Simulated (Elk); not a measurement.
**Mg: equation of state with PBE**

Crystal: Mg.

```xyz
1
Lattice="0.0000 2.2443 2.2443 2.2443 0.0000 2.2443 2.2443 2.2443 0.0000" Properties=species:S:1:pos:R:3 pbc="T T T"
Mg    0.0000    0.0000    0.0000
```

This isn't the form of Mg at room conditions, which is hcp.

```
Program             : Elk 11.2.3 (patched build)
Task                : equation of state
Functional          : PBE
Potentials or basis : APW+lo converged
rgkmax              : 10
k mesh              : 10 × 10 × 10
Occupations         : fermi-dirac, width 0.05 eV
Spin                : no spin polarisation
```

The equilibrium volume is 23.09 Å³/atom. The bulk modulus is 36 GPa and the pressure derivative of the bulk modulus is 3.9.

Energy against volume, from the lowest point:
| volume (Å³/atom) | energy (meV/atom) |
| --- | --- |
| 21.251 | 18.63 |
| 21.703 | 10.23 |
| 22.155 | 4.49 |
| 22.607 | 1.15 |
| 23.059 | 0.00 |
| 23.512 | 0.83 |
| 23.964 | 3.47 |

All runs of the series together: 56 s on 4 threads of Intel(R) Xeon(R) Platinum 8375C CPU @ 2.90GHz (Ice Lake), on a shared host.
